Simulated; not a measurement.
**Formation energy of LaRhSi₃**

The computed numbers are results of PBE with spin–orbit coupling (two-component spinors) in a plane-wave PAW code at 420 eV, 10×10×10 k-mesh, Gaussian smearing of 0.05 eV; PAW files: the program's generated set soft_2.

The chain of runs began from a structure of the Materials Project database, expanded in volume; all values here are this work's own. Such entries can be computed or ordered models and not known phases.

The structure is tetragonal, space group I4mm (No. 107). The conventional cell has a = 4.286 Å, b = 4.286 Å, c = 9.876 Å, α = 90.00°, β = 90.00°, γ = 90.00°. La (site symmetry 4mm) has 12 Si at 3.16 to 3.36 Å and 5 Rh at 3.39 to 3.42 Å as nearest neighbours. Around Rh (site symmetry 4mm) lie 5 Si at 2.39 to 2.40 Å. Si (site symmetry 4mm) has 1 Rh at 2.40 Å and 4 Si at 2.60 Å as nearest neighbours. Si (site symmetry 2mm) is surrounded by 2 Rh at 2.39 Å and 2 Si at 2.60 Å. (Neighbours are counted to 15 % beyond the shortest distance.)

The elements were computed in their standard states with the same datasets, cutoff and functional. Absolute energies hang on the potentials; compare differences alone.

Energy of the relaxed cell (5 atoms, smearing extrapolated to zero): -14571.741 eV. Elements, in eV/atom: La -6255.409, Rh -6404.701, Si -635.812.

Question: What is the formation energy?

Answer: [-14571.741 − (1 × -6255.409 + 1 × -6404.701 + 3 × -635.812)] / 5 = -0.84 eV/atom, or -81 kJ per mole of atoms.

The value is for 0 K, without zero-point energy. A negative value shows stability against the elements alone, not against other compounds or structures.

A run of the calculation behind this (5 atoms in its input, 3 SCF iterations) needed 4.5 min (wall time) on 4 threads of Arm Neoverse V2, with a peak memory of 2.5 GiB. The command was `dft run input.yaml --threads 4 --pin off --max-ram 7168MiB --backend cpu --events-out ev --progress --plain --runs-dir out`. The host was shared, so the time is rough. The program was a development build.
